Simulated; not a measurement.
**Zr on a Pd site in YbSn2Pd, calculated**

All numbers are calculated (PBE, no spin polarisation, no spin-orbit coupling; PAW set soft_2, 420 eV, k-mesh 3×3×2 shifted by half a step), not measured.

The relaxed host crystal (no gap at this level of theory):

```yaml
crystal:
  lattice:
    - [2.23191, -5.62875, 0.00000]
    - [2.23191, 5.62875, 0.00000]
    - [0.00000, 0.00000, 7.42762]
  atoms:
    - { symbol: Yb, position: [0.57188, 0.42812, 0.75000] }
    - { symbol: Yb, position: [0.42812, 0.57188, 0.25000] }
    - { symbol: Sn, position: [0.86133, 0.13867, 0.54185] }
    - { symbol: Sn, position: [0.13867, 0.86133, 0.04185] }
    - { symbol: Sn, position: [0.13867, 0.86133, 0.45815] }
    - { symbol: Sn, position: [0.86133, 0.13867, 0.95815] }
    - { symbol: Pd, position: [0.30141, 0.69859, 0.75000] }
    - { symbol: Pd, position: [0.69859, 0.30141, 0.25000] }
```

Supercell of 32 atoms, rows of the matrix [[1,1,-1],[1,1,1],[1,-1,0]] times the cell vectors; Zr on a Pd site at (0.301, 0.699, 0.750) in fractions of the cell above. Atoms are relaxed at the host's cell, from a start shaken by 0.03 Å near the defect. The cell loses 1 of its 8 Pd, so this is a heavily doped crystal.

Q: How does the lattice relax around the defect?

A: Distances from the Zr atom (Å), by shell of the perfect crystal:

```csv
shell,perfect crystal,"relaxed, charge 0"
6 Sn,2.81 (2.80 to 2.84),2.93
1 Yb,3.04,3.28
2 Yb,3.41,3.41
```

| charge | gap of the cell on the mesh (eV) |
| --- | --- |
| 0 | 0.00 |

Formation energy of the neutral defect: 1.60 eV, taking atoms from and to the elements' standard states (no corrections for gases), so it belongs to those chemical potentials alone.

Caveats: 4f shell without a U, which puts 4f levels too near the Fermi level; small supercell, so energies and levels can be off by tenths of an eV; one random start near the defect, so other minima are possible.

Wall time of the runs, where recorded: PBE single point (32 atoms), 24 s; PBE cell relaxation (8 atoms), 68 s; PBE relaxation (32 atoms), 12 min. They ran on 8 threads of Arm Neoverse V1. Launch command: `dft run input.yaml --threads 8 --pin off --max-ram 14336MiB --backend cpu --events-out ev --progress --plain --runs-dir out`. The times give a sense of scale, and aren't a controlled comparison. The machines were shared, so the times are rough. The program was a development build.
